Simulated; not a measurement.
**CaF2: interstitial H**

What does interstitial H do to the electrons of CaF2? The defect is relaxed in a supercell and its densities are compared with the perfect crystal's.

Method: DFT PBE, scalar-relativistic, plane waves, PAW.

**1. The structure to begin with**

The structure is cubic, space group Fm-3m (No. 225). Conventional cell: a = 5.462 Å, b = 5.462 Å, c = 5.462 Å, α = 90.00°, β = 90.00°, γ = 90.00°. Ca (site symmetry m-3m) has 8 F at 2.37 Å as nearest neighbours. F (site symmetry -43m) has 4 Ca at 2.37 Å as nearest neighbours.

Coordinates:

```cif
data_structure
_symmetry_space_group_name_H-M 'P 1'
_symmetry_Int_Tables_number 1
_cell_length_a 7.7244
_cell_length_b 7.7244
_cell_length_c 10.2185
_cell_angle_alpha 79.107
_cell_angle_beta 67.792
_cell_angle_gamma 60.000
_cell_volume 488.85
loop_
_atom_site_label
_atom_site_type_symbol
_atom_site_fract_x
_atom_site_fract_y
_atom_site_fract_z
_atom_site_occupancy
Ca1 Ca 0.00000 0.00000 0.00000 1
Ca2 Ca 0.66667 0.33333 0.33333 1
Ca3 Ca 0.33333 0.66667 0.66667 1
Ca4 Ca 0.50000 0.50000 0.00000 1
Ca5 Ca 0.16667 0.83333 0.33333 1
Ca6 Ca 0.83333 0.16667 0.66667 1
Ca7 Ca 0.00000 0.50000 0.00000 1
Ca8 Ca 0.66667 0.83333 0.33333 1
Ca9 Ca 0.33333 0.16667 0.66667 1
Ca10 Ca 0.50000 0.00000 0.00000 1
Ca11 Ca 0.16667 0.33333 0.33333 1
Ca12 Ca 0.83333 0.66667 0.66667 1
F1 F 0.79167 0.33333 0.08333 1
F2 F 0.45833 0.66667 0.41667 1
F3 F 0.12500 0.00000 0.75000 1
F4 F 0.29167 0.83333 0.08333 1
F5 F 0.95833 0.16667 0.41667 1
F6 F 0.62500 0.50000 0.75000 1
F7 F 0.79167 0.83333 0.08333 1
F8 F 0.45833 0.16667 0.41667 1
F9 F 0.12500 0.50000 0.75000 1
F10 F 0.29167 0.33333 0.08333 1
F11 F 0.95833 0.66667 0.41667 1
F12 F 0.62500 0.00000 0.75000 1
F13 F 0.37500 0.00000 0.25000 1
F14 F 0.04167 0.33333 0.58333 1
F15 F 0.70833 0.66667 0.91667 1
F16 F 0.87500 0.50000 0.25000 1
F17 F 0.54167 0.83333 0.58333 1
F18 F 0.20833 0.16667 0.91667 1
F19 F 0.37500 0.50000 0.25000 1
F20 F 0.04167 0.83333 0.58333 1
F21 F 0.70833 0.16667 0.91667 1
F22 F 0.87500 0.00000 0.25000 1
F23 F 0.54167 0.33333 0.58333 1
F24 F 0.20833 0.66667 0.91667 1
```

The runs take a perfect supercell of 36 atoms; the defect goes to fractional position (0.583, 0.667, 0.167).

**2. The perfect supercell**

input.yaml reads:

```yaml
crystal:
  lattice:
    - [-5.462, 5.462, 0.0]
    - [0.0, 5.462, 5.462]
    - [2.731, 8.193, -5.462]
  atoms:
    - { symbol: Ca, position: [0.0, 0.0, 0.0] }
    - { symbol: Ca, position: [0.666667, 0.333333, 0.333333] }
    - { symbol: Ca, position: [0.333333, 0.666667, 0.666667] }
    - { symbol: Ca, position: [0.5, 0.5, 0.0] }
    - { symbol: Ca, position: [0.166667, 0.833333, 0.333333] }
    - { symbol: Ca, position: [0.833333, 0.166667, 0.666667] }
    - { symbol: Ca, position: [0.0, 0.5, 0.0] }
    - { symbol: Ca, position: [0.666667, 0.833333, 0.333333] }
    - { symbol: Ca, position: [0.333333, 0.166667, 0.666667] }
    - { symbol: Ca, position: [0.5, 0.0, 0.0] }
    - { symbol: Ca, position: [0.166667, 0.333333, 0.333333] }
    - { symbol: Ca, position: [0.833333, 0.666667, 0.666667] }
    - { symbol: F, position: [0.791667, 0.333333, 0.083333] }
    - { symbol: F, position: [0.458333, 0.666667, 0.416667] }
    - { symbol: F, position: [0.125, 0.0, 0.75] }
    - { symbol: F, position: [0.291667, 0.833333, 0.083333] }
    - { symbol: F, position: [0.958333, 0.166667, 0.416667] }
    - { symbol: F, position: [0.625, 0.5, 0.75] }
    - { symbol: F, position: [0.791667, 0.833333, 0.083333] }
    - { symbol: F, position: [0.458333, 0.166667, 0.416667] }
    - { symbol: F, position: [0.125, 0.5, 0.75] }
    - { symbol: F, position: [0.291667, 0.333333, 0.083333] }
    - { symbol: F, position: [0.958333, 0.666667, 0.416667] }
    - { symbol: F, position: [0.625, 0.0, 0.75] }
    - { symbol: F, position: [0.375, 0.0, 0.25] }
    - { symbol: F, position: [0.041667, 0.333333, 0.583333] }
    - { symbol: F, position: [0.708333, 0.666667, 0.916667] }
    - { symbol: F, position: [0.875, 0.5, 0.25] }
    - { symbol: F, position: [0.541667, 0.833333, 0.583333] }
    - { symbol: F, position: [0.208333, 0.166667, 0.916667] }
    - { symbol: F, position: [0.375, 0.5, 0.25] }
    - { symbol: F, position: [0.041667, 0.833333, 0.583333] }
    - { symbol: F, position: [0.708333, 0.166667, 0.916667] }
    - { symbol: F, position: [0.875, 0.0, 0.25] }
    - { symbol: F, position: [0.541667, 0.333333, 0.583333] }
    - { symbol: F, position: [0.208333, 0.666667, 0.916667] }
basis:
  ecutwfc: 420
  fft_grid_basis: typed
kpoints:
  mp_grid: { grid: [2, 2, 2] }
hamiltonian:
  xc: pbe
scf:
  occupations: { method: gaussian, width: 0.05 }
output:
  forces: true
  stress: false
  eigenvalues: true
  bader: false
  write_density: true
  volumetric_format: npy
```

Run with:

```sh
$ dft run input.yaml --threads 4 --pin off --max-ram 10240MiB --backend cpu --events-out ev --progress --plain --runs-dir out
```

Log (excerpt; [...] marks lines left out):

```text
Warning: the atoms were moved onto the symmetric positions of the space group found under crystal.symmetry.tolerance 1.0e-5 (fractional; no operation is sought that the atoms, as they stand in a round, miss by more than twice it, and no atom is moved by as much as it), and the run uses [...]
Warning: RAYON_NUM_THREADS=4 ignored (pool sized by the plan → 4); use --threads N
[...]
Pseudopotentials: kind: paw
Pseudopotential: Ca, paw, valence charge 10, recommended cutoff 420 eV (normal), Ca.paw
Pseudopotential: F, paw, valence charge 7, recommended cutoff 420 eV (normal), F.paw
Functional definition: PBE
[...]
Crystal: 36 atoms, lattice volume = 488.851 Å³
Basis set: ecut = 420 eV, 9549 PW (Γ), exchange–correlation on 108×108×144 points (8 copies of the dense FFT grid, shifted against one another)
[...]
SCF iter   1: F=—  HF=-41277.636187 eV  |F-HF|=—  |Δ(HF+E_count)|=         —  Δρ=4.84e-4  dr2=2.02e-4  ethr=1.77e-3  ⟨swp⟩=10.8  Hψ=5773  notcnv=0  defer=3
[...]
SCF iter   6: F=-41277.641008 eV  HF=-41277.641008 eV  |F-HF|=1.85e-8  |Δ(HF+E_count)|=   7.68e-7  Δρ=8.22e-7  dr2=5.23e-9  ethr=3.39e-11  ⟨swp⟩=7.0  Hψ=4195  notcnv=0
[...]
SCF converged after 6 iterations
Free energy (F): -41277.641008 eV
[...]
E sigma→0 (E₀):  -41277.641008 eV
Fermi energy:    6.977067 eV
[...]
--- Forces (eV/Å), atoms counted from 1 ---
  atom   1  Ca     0.00000000    -0.00000000    -0.00000000
  atom   2  Ca    -0.00000000     0.00000000    -0.00000000
  atom   3  Ca    -0.00000000    -0.00000000     0.00000000
  atom   4  Ca    -0.00000000    -0.00000000    -0.00000000
  atom   5  Ca     0.00000000    -0.00000000    -0.00000000
  atom   6  Ca    -0.00000000    -0.00000000     0.00000000
  atom   7  Ca     0.00000000     0.00000000    -0.00000000
  atom   8  Ca    -0.00000000     0.00000000     0.00000000
[...]
--- Band table (eV; the first three rows and the last of 6) ---
[...]
```

Wall time 8.8 s (4 threads of Arm Neoverse V1, shared host); peak memory 1.9 GiB.

**3. Relaxing the defect cell**


input.yaml reads:

```yaml
crystal:
  lattice:
    - [-5.462, 5.462, 0.0]
    - [0.0, 5.462, 5.462]
    - [2.731, 8.193, -5.462]
  atoms:
    - { symbol: Ca, position: [0.0, 0.0, 0.0] }
    - { symbol: Ca, position: [0.6655442741, 0.3328349535, 0.3352371177] }
    - { symbol: Ca, position: [0.333333, 0.666667, 0.666667] }
    - { symbol: Ca, position: [0.4873882031, 0.5047222165, 0.0034584225] }
    - { symbol: Ca, position: [0.1737453489, 0.8285404236, 0.332438116] }
    - { symbol: Ca, position: [0.833333, 0.166667, 0.666667] }
    - { symbol: Ca, position: [-0.0039793682, 0.5049309125, 0.0096729774] }
    - { symbol: Ca, position: [0.6695693213, 0.8283539479, 0.3320040469] }
    - { symbol: Ca, position: [0.333333, 0.166667, 0.666667] }
    - { symbol: Ca, position: [0.5042382007, 0.0013466953, -0.0022126876] }
    - { symbol: Ca, position: [0.166667, 0.333333, 0.333333] }
    - { symbol: Ca, position: [0.833333, 0.666667, 0.666667] }
    - { symbol: F, position: [0.7867566182, 0.3383865902, 0.0828648716], spin: 0.5 }
    - { symbol: F, position: [0.46545564, 0.6644125334, 0.413779097], spin: 0.5 }
    - { symbol: F, position: [0.125, 0.0, 0.75] }
    - { symbol: F, position: [0.2911522774, 0.8291773372, 0.0850694825], spin: 0.5 }
    - { symbol: F, position: [0.958333, 0.166667, 0.416667] }
    - { symbol: F, position: [0.625, 0.5, 0.75] }
    - { symbol: F, position: [0.7998668447, 0.8307466591, 0.0839559451], spin: 0.5 }
    - { symbol: F, position: [0.458333, 0.166667, 0.416667] }
    - { symbol: F, position: [0.125, 0.5, 0.75] }
    - { symbol: F, position: [0.291667, 0.333333, 0.083333] }
    - { symbol: F, position: [0.958333, 0.666667, 0.416667] }
    - { symbol: F, position: [0.625, 0.0, 0.75] }
    - { symbol: F, position: [0.3812106474, 0.0036906295, 0.2467740918], spin: 0.5 }
    - { symbol: F, position: [0.041667, 0.333333, 0.583333] }
    - { symbol: F, position: [0.7159089547, 0.6723971038, 0.9131100527], spin: 0.5 }
    - { symbol: F, position: [0.8741635507, 0.5011363225, 0.2482857633], spin: 0.5 }
    - { symbol: F, position: [0.541667, 0.833333, 0.583333] }
    - { symbol: F, position: [0.208333, 0.166667, 0.916667] }
    - { symbol: F, position: [0.3738847455, 0.5060119098, 0.2482288464], spin: 0.5 }
    - { symbol: F, position: [0.041667, 0.833333, 0.583333] }
    - { symbol: F, position: [0.708333, 0.166667, 0.916667] }
    - { symbol: F, position: [0.875, 0.0, 0.25] }
    - { symbol: F, position: [0.541667, 0.333333, 0.583333] }
    - { symbol: F, position: [0.208333, 0.666667, 0.916667] }
    - { symbol: H, position: [0.5810439711, 0.6719178084, 0.1651171873], spin: 0.5 }
magnetization:
  spin_polarized: true
basis:
  ecutwfc: 420
  fft_grid_basis: typed
kpoints:
  mp_grid: { grid: [2, 2, 2] }
hamiltonian:
  xc: pbe
scf:
  occupations: { method: gaussian, width: 0.05 }
output:
  forces: true
  stress: false
  eigenvalues: false
  bader: false
  write_density: false
  volumetric_format: npy
  populations: true
relax:
  adjacent_minimum: "off"
  max_steps: 30
  f_tol: 0.05
```

Run with:

```sh
$ dft run input.yaml --threads 4 --pin off --max-ram 10240MiB --backend cpu --events-out ev --progress --plain --runs-dir out
```

Log (excerpt; [...] marks lines left out):

```text
settings of this run that can trade accuracy for cost: output.eigenvalues: false. Do not mix this run's numbers with those of runs without the same settings; the input reference describes each key
Warning: RAYON_NUM_THREADS=4 ignored (pool sized by the plan → 4); use --threads N
[...]
Pseudopotentials: kind: paw
Pseudopotential: Ca, paw, valence charge 10, recommended cutoff 420 eV (normal), Ca.paw
[...]
    28      F      7.7675     0.0001
    29      F      7.7671     0.0003
    30      F      7.7599     0.0171
    31      F      7.7675     0.0001
    32      F      7.7671     0.0003
    33      F      7.7669     0.0004
    34      F      7.7674     0.0001
    35      F      7.7671     0.0003
    36      H      1.0502     0.8357
  spilling = 0.008526 (of n_electrons = 289.000000)
settings of this run that can trade accuracy for cost: output.eigenvalues: false. Do not mix this run's numbers with those of runs without the same settings; the input reference describes each key
```

Run time: 96 s. Hardware: 4 threads of Arm Neoverse V1, shared host; peak memory 2.4 GiB.

```csv
step,energy from step 1 (eV),largest force component (eV/Å)
1,0.000,0.818
2,-0.122,0.263
3,-0.165,0.016
4,-0.165,0.016
```

[end of part 1 of 3]
